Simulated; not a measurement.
## CoPS3: the effect of starting spin order

CoPS3:

```xyz
10
Lattice="2.8852 -4.9964 0.0000 2.8852 4.9964 0.0000 -1.9295 0.0000 6.5827" Properties=species:S:1:pos:R:3 pbc="T T T"
Co    1.9205   -1.6660    3.2913
Co    1.9205    1.6660    3.2913
S     3.7823   -1.7722    1.8603
S     0.0587   -1.7722    4.7224
S     2.7627    0.0000    4.7274
S     1.0783    0.0000    1.8553
S     3.7823    1.7722    1.8603
S     0.0587    1.7722    4.7224
P     4.8016    0.0000    2.2097
P    -0.9606    0.0000    4.3730
```

The cell is a database's computed one.

Alike in all runs:

| Quantity | Value |
| --- | --- |
| Program | unnamed code |
| Task | single point |
| Functional | PBEsol |
| Potentials or basis | built-in PAW |
| Cutoff | 420 eV (not typed: the program's choice for these potentials) |
| k mesh | 6 × 6 × 4 |
| Occupations | fermi-dirac, width 0.05 eV |

```tsv
starting spin order	spin	starting moments	energy over the lowest run (meV/atom)	final net moment (μB)	final largest site moment (μB)
spin off	no spin polarisation	-	3.1	0.00	0.00
fm	collinear spin, ferromagnetic start	[2.0, 2.0, 0.0, 0.0, 0.0, 0.0, 0.0, 0.0, 0.0, 0.0] μB	0.0	1.93	0.75
afm	collinear spin, antiferromagnetic start	[2.0, -2.0, 0.0, 0.0, 0.0, 0.0, 0.0, 0.0, 0.0, 0.0] μB	?	?	?
ferri	collinear spin, ferrimagnetic start	[2.0, -1.0, 0.0, 0.0, 0.0, 0.0, 0.0, 0.0, 0.0, 0.0] μB	0.0	1.93	0.75
random	collinear spin, random start	[-2.04, 0.07, 0.0, 0.0, 0.0, 0.0, 0.0, 0.0, 0.0, 0.0] μB	0.0	-1.93	0.75
ferromagnetic start, larger moments	collinear spin, ferromagnetic start	[3.5, 3.5, 0.0, 0.0, 0.0, 0.0, 0.0, 0.0, 0.0, 0.0] μB	0.0	1.93	0.75
```

Task: What does the run with starting spin order afm give?

Result: Energy over the lowest run 3.2 meV/atom; final net moment 0.00 μB; final largest site moment 0.24 μB.

Caveats: the starting moments weren't kept (some runs).

Cost: 6 timed runs behind this (PBEsol single point; inputs of 10 atoms) took 8.9 s to 1.8 min of wall time each (median 47 s), on 4 threads of Arm Neoverse V1. Launch command: `dft run input.yaml --threads 4 --pin off --max-ram 11264MiB --backend cpu --events-out ev --progress --plain --runs-dir out`. The hosts were shared with other jobs. The program was a development build.
